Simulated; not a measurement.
Rough cost of magnetic runs on EuSe (Fm-3m), 2 threads of Arm Neoverse V1, on a shared host.

```yaml
crystal:
  lattice:
    - [0.00000, 3.09550, 3.09550]
    - [-3.09550, 3.09550, 0.00000]
    - [-3.09550, -3.09550, 6.19100]
  atoms:
    - { symbol: Eu, position: [0.00000, 0.00000, 0.00000] }
    - { symbol: Eu, position: [0.00000, 0.50000, 0.50000] }
    - { symbol: Se, position: [0.50000, 0.25000, 0.75000] }
    - { symbol: Se, position: [0.50000, 0.75000, 0.25000] }
```

| run | functional, mesh | k points solved | bands | iterations | wall time (s) | peak memory (GiB) |
| --- | --- | --- | --- | --- | --- | --- |
| AE-PAW: parallel moments | LDA, 10×10×10 | 116 | 43 | 11 | 140 | 2.2 |
| PAW: parallel moments | LDA, 10×10×10 | 116 | 48 | 11 | 69 | 1 |
| PAW: start Eu1↑ Eu2↓ | LDA, 10×10×10 | 116 | 48 | 12 | 50 | 1 |
| PAW: no spin polarisation | LDA, 10×10×10 | 116 | 46 | 12 | 21 | 0.69 |
| AE-PAW: start Eu1↑ Eu2↓ | LDA, 10×10×10 | 116 | 43 | 12 | 110 | 2.3 |

Runs with the default search for lower states can spend part of their time in further cycles.

The PAW files were made with PBE; the program remakes their cores once for the run's functional and then keeps them frozen. The program warned that a lower magnetic state may exist. Without U a semilocal functional puts the f levels too near the Fermi level, which can change moments and the order of magnetic states; site and cell moments are spin moments. Spin–orbit coupling is left out although heavy atoms are present. With open f shells a run can end in a state that isn't the lowest. The state reached may lie above the lowest one, so it isn't offered as the ground state.
